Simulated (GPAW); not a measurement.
Crystal: PtSe2 (Sudovikovite).

```
Pt Se
1.0
     3.72400    0.00000    0.00000
    -1.86200    3.22508    0.00000
     0.00000    0.00000    5.06200
Pt Se
1 2
Direct
  0.00000 0.00000 0.00000
  0.66667 0.33333 0.75000
  0.33333 0.66667 0.25000
```

- Program: GPAW 26.7.0
- Task: relaxation of cell and atoms
- Functional: RPBE
- Dispersion: D4
- Potentials or basis: the program's PAW data sets (release 1.2.1) made for this functional
- Cutoff: 600 eV
- Basis: pw
- k mesh: 6 × 6 × 4
- Occupations: fermi-dirac, width 0.05 eV
- Spin: no spin polarisation

At the start: pressure 2.1 GPa; volume 20.27 Å³/atom.

How do energy, volume and symmetry change on relaxing?

Over 13 steps the energy falls by 33.9 meV/atom and the volume is 19.20 Å³/atom (-5.3 %); space group P-3m1 (No. 164, to 0.05 Å).

Step by step:
| step | energy change (eV) | largest force (eV/Å) | pressure (GPa) | volume (Å³) |
| --- | --- | --- | --- | --- |
| 1 | 0.0000 | 0.7574 | 2.06 | 60.80 |
| 2 | -0.0167 | 0.5800 | 0.81 | 61.02 |
| 3 | -0.0398 | 0.1482 | -2.02 | 61.39 |
| 4 | -0.0451 | 0.0607 | -2.40 | 61.24 |
| 5 | -0.0652 | 0.2267 | -2.73 | 60.01 |
| 6 | -0.0761 | 0.2835 | -1.75 | 58.92 |
| 7 | -0.0849 | 0.1607 | 0.09 | 57.92 |
| 8 | -0.0879 | 0.0406 | 0.80 | 57.73 |
| 9 | -0.0908 | 0.0424 | 1.16 | 57.63 |
| 10 | -0.0966 | 0.1303 | 1.29 | 57.49 |
| 11 | -0.1004 | 0.1088 | 0.79 | 57.46 |
| 12 | -0.1014 | 0.0393 | 0.22 | 57.54 |
| 13 | -0.1016 | 0.0054 | 0.02 | 57.60 |

Final structure:
```
Pt Se
1.0
     3.75541    0.00000    0.00001
    -1.87771    3.25228   -0.00001
     0.00001   -0.00001    4.71577
Pt Se
1 2
Direct
  0.00000 0.00000 0.00000
  0.66667 0.33333 0.72724
  0.33333 0.66667 0.27276
```

Caveat: the real-space grid changes only in steps as the cell moves; pairwise dispersion overbinds metals, which lowers pressure and volume.

Cost: the RPBE+D4 cell relaxation behind this (3 atoms in its input) needed 9.2 min on one thread of Arm Neoverse V1. The host was shared with other jobs.
